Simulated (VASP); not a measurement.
CaZn2As2, 5 atoms in the cell. Symmetry: P-3m1, No. 164, trigonal system. Conventional cell: a = 4.149 Å, b = 4.149 Å, c = 7.007 Å, α = 90.00°, β = 90.00°, γ = 120.00°. Ca (site symmetry -3m) has 6 As at 3.01 Å as nearest neighbours. Around Zn (site symmetry 3m) lie 4 As at 2.51 to 2.59 Å. As (site symmetry 3m) has 4 Zn at 2.51 to 2.59 Å as nearest neighbours. The cell comes from a database or a generator and needn't be the stable form of this composition.

* Program: VASP 6.6.1
* Task: single point
* Functional: PBE
* Potentials or basis: VASP PAW PBE potentials, release 64 (Ca_sv, Zn, As)
* Cutoff: 520 eV
* k mesh: 6 × 6 × 4
* Occupations: gaussian, width 0.1 eV
* Spin: no spin polarisation
* Dipole correction: no
* Further INCAR settings: ALGO = Fast; EDIFF = 1e-07; NBANDS = 30

Potentials or basis: VASP PAW PBE potentials, release 64 (Ca_sv, Zn, As).

Run with:

```sh
$ cat potpaw_PBE.64/Ca_sv/POTCAR potpaw_PBE.64/Zn/POTCAR potpaw_PBE.64/As/POTCAR > POTCAR
$ mpirun -np 1 vasp_std > vasp.out
```

Hardware: 1 thread of Intel(R) Xeon(R) Platinum 8488C (Sapphire Rapids), on a shared host.

Estimate the wall time of this run.

Run time: 2 min on 1 thread of Intel(R) Xeon(R) Platinum 8488C (Sapphire Rapids), on a shared host, peak memory 0.26 GiB. Counts: scf iterations 23, k points 24.
